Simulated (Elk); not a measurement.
An Elk run on CuNi with settings drawn from a wide range, so not all are converged; totals and levels move with the basis, and no second program has checked them. Method: DFT, LDA (Perdew-Zunger), all-electron APW+lo, Dirac cores, scalar-relativistic bands with second-variational spin-orbit coupling (Elk 11.2.3 with local patches). Elk's input is in atomic units.

Command: `OMP_NUM_THREADS=1 elk`

```
tasks
  0
  110
  115
  15
  21

xctype
  2

rgkmax
  7

gmaxvr
  18

lmaxapw
  6

lmaxo
  6

lmaxi
  4

nrmtscf
  1

nempty
  6

epspot
  1e-05

epsengy
  0.0001

maxscl
  60

swidth
  0.0005

stype
  3

lradstp
  2

mixtype
  3

hmaxvr
  4

reducebf
  0.5

spinpol
  .true.

cmagz
  .true.

tforce
  .false.

spinorb
  .true.

sppath
  './'

avec
  2.43236265372 -3.89518976352 0.00000000000
  2.43236265372 3.89518976352 0.00000000000
  0.00000000000 0.00000000000 7.81052024698

atoms
  2
  'Cu.in'
  1
  0.500000000000 0.500000000000 0.500000000000   0.000 0.000 0.000
  'Ni.in'
  1
  0.000000000000 0.000000000000 0.000000000000   0.000 0.000 -0.200

ngridk
  8 8 4

plot1d
  9 30
  0.0000000000 0.0000000000 0.0000000000
  -0.5000000000 0.5000000000 0.0000000000
  -0.3474853649 0.6525146351 0.0000000000
  0.3474853649 0.3474853649 0.0000000000
  0.0000000000 0.0000000000 0.0000000000
  0.0000000000 0.0000000000 0.5000000000
  0.3474853649 0.3474853649 0.5000000000
  -0.3474853649 0.6525146351 0.5000000000
  -0.5000000000 0.5000000000 0.5000000000
```

Muffin-tin radii in the species files: Ni 2.11, Cu 2.11 bohr.

Structure from Materials Project entry mp-1225695 (possibly hypothetical), not relaxed further.

Question: What does the run give?

Answer: It refused before any iteration.
```
Error(init0): requested spin-polarised run with spin-unpolarised
 exchange-correlation functional
```

The Elk run behind this (2 atoms in its input) lasted 0.01 s of wall time on one thread (processor not recorded).
